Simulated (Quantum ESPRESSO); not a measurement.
**NiTe2 (Melonite) under changes of volume**

One of the cells (22.795 Å³/atom); the others are scaled copies at fixed shape and fractional positions:

```xyz
3
Lattice="3.8610 0.0000 0.0000 -1.9305 3.3437 0.0000 0.0000 0.0000 5.2970" Properties=species:S:1:pos:R:3 pbc="T T T"
Te    1.9305    1.1146    3.9727
Te    0.0000    2.2291    1.3242
Ni    0.0000    0.0000    0.0000
```

* Program: Quantum ESPRESSO 7.5
* Functional: LDA
* Potentials or basis: GBRV 1.5 LDA
* Cutoff: 612 eV
* Density cutoff: 4898 eV
* k mesh: 8 × 8 × 5
* Occupations: fermi-dirac, width 0.05 eV
* Spin: collinear spin, ferromagnetic start
* Starting moments: [0.0, 0.0, 1.0] μB

| volume (Å³/atom) | energy over the lowest point (meV/atom) | pressure (GPa) |
| --- | --- | --- |
| 21.427 | 0.72 | 1.3 |
| 21.883 | 0.00 | -0.8 |
| 22.339 | 4.88 | -2.7 |
| 22.795 | ? | ? |
| 23.251 | 29.03 | -5.8 |
| 23.707 | 47.13 | -7.0 |
| 24.163 | 68.63 | -8.2 |

Problem. What does the run at 22.795 Å³/atom give?

Solution. Energy over the lowest point 14.77 meV/atom; pressure -4.3 GPa.

Worked out: A Birch-Murnaghan fit of order 3 (a polynomial in V^(-2/3)) to the other rows has its minimum at 21.71 Å³/atom with B0 = V·E''(V) = 99 GPa and B' = 5.0 at fixed shape and positions, which overstates the stiffness. It gives 14.77 meV/atom at 22.795 Å³/atom, against the run's 14.77, and -dE/dV = -4.3 GPa, against -4.3.

Energies are extrapolated to zero smearing.

Run times: 7 timed runs behind this (LDA single point; inputs of 3 atoms) took 66 to 98 s of wall time each (median 85 s), on 2 MPI ranks of Intel Xeon at 2.7 GHz. Launch command: `OMP_NUM_THREADS=1 mpirun -n 2 pw.x -nk 2 -in pw.in > pw.out`. The hosts were shared with other jobs, which can slow a run.
